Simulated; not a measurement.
CsSrB3H12: field gradients at two levels of theory

Cell: a computed structure from the Materials Project (it need not be an observed phase).

Space group P2_12_12 (No. 18); a = 8.3782, b = 8.4077, c = 6.2119 Å.

```
site  Wyckoff  site symmetry       x       y       z
  Cs       2b            ..2  0.0000  0.5000  0.4891
  Sr       2a            ..2  0.5000  0.5000  0.0151
  B5       4c              1  0.2024  0.3029  0.9914
  B9       2a            ..2  0.0000  0.0000  0.4842
 H11       4c              1  0.1949  0.4469  0.9607
 H15       4c              1  0.3406  0.2552  0.0125
 H19       4c              1  0.1255  0.2675  0.1522
 H23       4c              1  0.1486  0.2370  0.8318
 H27       4c              1  0.8951  0.0618  0.3741
 H31       4c              1  0.0612  0.1040  0.5954
```

One atom of each set is listed.

First run. Level of theory: DFT, PBE, plane waves and PAW, scalar-relativistic, 420 eV cutoff, Γ-centred 4×4×5 k-points, Fermi–Dirac smearing 0.02 eV.

```tsv
site	V_zz (10²¹ V/m²)	η
Cs	3.84	0.23
Sr	-2.93	0.17
B5	0.054	0.92
B9	-0.097	0.05
H11	1.74	0.09
H15	1.70	0.14
H19	1.79	0.10
H23	1.78	0.11
H27	1.75	0.10
H31	1.75	0.09
```

Second run. The same atoms and settings, except that the functional is r2SCAN and the cutoff is 500 eV.

(1) Given the first result, estimate the second.

## Answers

(1) 

```
site    V_zz     η  change of V_zz
  Cs    4.23  0.15           +0.39
  Sr   -3.03  0.16           -0.10
  B5   0.066  0.73           +0.01
  B9  -0.093  0.43            0.00
 H11    1.74  0.09            0.00
 H15    1.70  0.14            0.00
 H19    1.79  0.10            0.00
 H23    1.78  0.11            0.00
 H27    1.74  0.10           -0.01
 H31    1.75  0.09            0.00
```

The largest change of V_zz is on Cs, from 3.84 to 4.23. In per cent, |V_zz| changes by +10 on Cs, +3 on Sr, 0 on H (all sites that start above 0.5).

Without spin–orbit coupling (the program notes it for Cs and Sr) the gradients can shift by some per cent, and by up to a factor of two, as the program warns. The lattice is static: at room temperature BH₄ may turn and average the couplings of its hydrogen.

Cost: of two timed runs behind this (inputs of 34 atoms), the shorter needed 2.8 min of wall time and the longer 4.6 min, on one thread of Arm Neoverse V1. Launch command: `dft run input.yaml --threads 1 --pin off --max-ram 2560MiB --backend cpu --events-out ev --progress --plain --runs-dir out`. The hosts were shared, so the times are rough. The program was a development build.
